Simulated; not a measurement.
Crystal: MnPd.

```
Pd Mn
1.0
     2.87700    0.00000    0.00000
     0.00000    2.87700    0.00000
     0.00000    0.00000    3.58500
Pd Mn
1 1
Direct
  0.50000 0.50000 0.50000
  0.00000 0.00000 0.00000
```

```yaml
Program: an electronic-structure code
Task: relaxation of cell and atoms
Functional: BLYP
Dispersion: D3(BJ)
Potentials_or_basis: built-in PAW
Cutoff: "420 eV (not typed: the program's choice for these potentials)"
k_mesh: 9 × 9 × 8
Occupations: fermi-dirac, width 0.05 eV
Spin: collinear spin, ferromagnetic start
Starting_moments: "[0.0, 4.0] μB"
```

At the start: volume 14.84 Å³/atom.

Problem. Where does the relaxation end?

Solution. It ends after 5 steps and the volume is 14.71 Å³/atom (-0.8 %); space group P4/mmm (No. 123, to 0.05 Å); moment 4.40 μB per cell.

The path:
| step | energy change (eV) | largest force (eV/Å) | volume (Å³) |
| --- | --- | --- | --- |
| 1 | 0.0000 | 0.0000 | 29.67 |
| 2 | -0.0210 | 0.0000 | 29.28 |
| 3 | -0.0268 | 0.0000 | 29.46 |
| 4 | -0.0268 | 0.0000 | 29.43 |
| 5 | -0.0267 | 0.0000 | 29.43 |

Final structure:
```yaml
crystal:
  lattice:
    - [2.95481, 0.00000, 0.00000]
    - [0.00000, 2.95481, 0.00000]
    - [0.00000, 0.00000, 3.37077]
  atoms:
    - { symbol: Pd, position: [0.50000, 0.50000, 0.50000] }
    - { symbol: Mn, position: [0.00000, 0.00000, 0.00000] }
```

Caveat: the plane-wave basis is chosen anew once the cell has moved, so the energies of steps on either side of that aren't comparable; pairwise dispersion overbinds metals, which lowers pressure and volume; the PAW data sets come from PBE, with cores solved anew for the run's functional, which leaves a small shift of forces and pressure.

Timing: a run of the BLYP+D3(BJ) cell relaxation behind this (2 atoms in its input) needed 9.2 s of wall time on 2 threads of Intel Xeon 6975P-C (Granite Rapids), with a peak memory of 0.44 GiB. The command was `dft run input.yaml --threads 2 --pin off --max-ram 5632MiB --backend cpu --events-out ev --progress --plain --runs-dir out`. The host was shared with other jobs. The program was a development build.
